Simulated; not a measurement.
Relaxed bulk Ti2C:

Space group R-3m:H (No. 166). a = 3.084 Å, b = 3.084 Å, c = 14.482 Å, α = 90.00°, β = 90.00°, γ = 120.00°
| atom | site | symmetry | x | y | z |
| --- | --- | --- | --- | --- | --- |
| Ti | 6c | 3m | 0.3333 | 0.6667 | 0.9120 |
| C | 3b | -3m | 0.6667 | 0.3333 | 0.8333 |

Miller indices refer to the conventional cell of R-3m (No. 166), a = 3.084 Å, b = 3.084 Å, c = 14.482 Å, α = 90.00°, β = 90.00°, γ = 120.00°.

The (001) slab of 10 planes, 14.5 Å thick with 15 Å of vacuum as cut; outer planes C (top) and C (bottom).

All numbers below come from an electronic-structure code, DFT PBE, scalar-relativistic, plane waves, PAW. Plane waves to 420 eV, a k mesh through Γ of 12×12×1 on the computed 10-atom cell and Gaussian smearing (0.10 eV); no spin polarisation. The cell repeats along c with a dipole correction in the vacuum.

The slab isn't stoichiometric (Ti3C2), so its surface energy depends on the chemical potentials; it is given with the excess atoms taken from the element's standard state, a limit at which the compound may itself be unstable, so the figure can be too low.

With the atoms at the bulk's places:

- Surface energy with the excess atoms taken from the elements: 6.96 J/m²
- Work function: 7.02 eV

Q: What changes when all atoms relax within this surface cell and its symmetry?

A: The energy falls by 1.785 J/m² a face, and the largest move is 0.46 Å.

| Property | Result |
| --- | --- |
| Surface energy with the excess atoms taken from the elements | 5.18 J/m² |
| Work function | 6.20 eV |

```csv
plane (bottom to top),atoms,"spacing to next, bulk (Å)",relaxed (Å),change (%)
1,C,1.139,0.656,-42.4
2,Ti,2.550,2.562,+0.5
3,Ti,1.139,1.147,+0.7
4,C,1.139,1.134,-0.4
5,Ti,2.550,2.560,+0.4
6,Ti,1.139,1.134,-0.4
7,C,1.139,1.147,+0.7
8,Ti,2.550,2.562,+0.5
9,Ti,1.139,0.656,-42.4
10,C,,,
```

Time and hardware: 6 of the runs behind this (inputs of 2 to 10 atoms) needed 2.5 s to 5 min of wall time each (median 32 s), on 1 to 4 threads of AMD EPYC 7R43 (Zen 3) or Intel Xeon 6975P-C (Granite Rapids), where recorded. For example: PBE single point (2 runs, 3 to 10 atoms), 6.8 to 57 s each on one thread; PBE cell relaxation (3 atoms), 68 s on one thread; PBE relaxation (10 atoms), 5 min on one thread. This isn't a like-for-like benchmark. Some hosts were shared, and the program was a development build.
